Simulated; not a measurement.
Theory: DFT PBE, scalar-relativistic, plane waves, PAW.

Settings: cutoff 420 eV, Γ-centred mesh 8×8×8 on the computed 4-atom cell, Gaussian smearing of 0.10 eV; no spin polarisation.

Structure with the computed forces (eV/Å) in the last three columns:

```xyz
4
Lattice="4.7738 0.0319 0.0000 0.0319 4.7791 0.0000 0.0000 0.0000 4.7044" Properties=species:S:1:pos:R:3:forces:R:3 pbc="T T T" pressure_GPa=0.90
In    0.0159    2.3896    2.4075    0.0000    0.0000    0.0790
In    2.3869    0.0159    2.3181    0.0000    0.0000    0.1450
In    2.4028    2.4055    0.1197    0.0000    0.0000   -0.1710
Se    0.0000    0.0000   -0.1408    0.0000    0.0000   -0.0520
```

Stress tensor (GPa, compression positive):

```
 0.88 -0.10  0.00
-0.10  1.05  0.00
 0.00  0.00  0.77
```

Spin polarisation was left out, and a magnetic state may lie lower.

Timing: the PBE single point behind this (4 atoms in its input) needed 2 min on one thread (processor not recorded). The program was a development build.
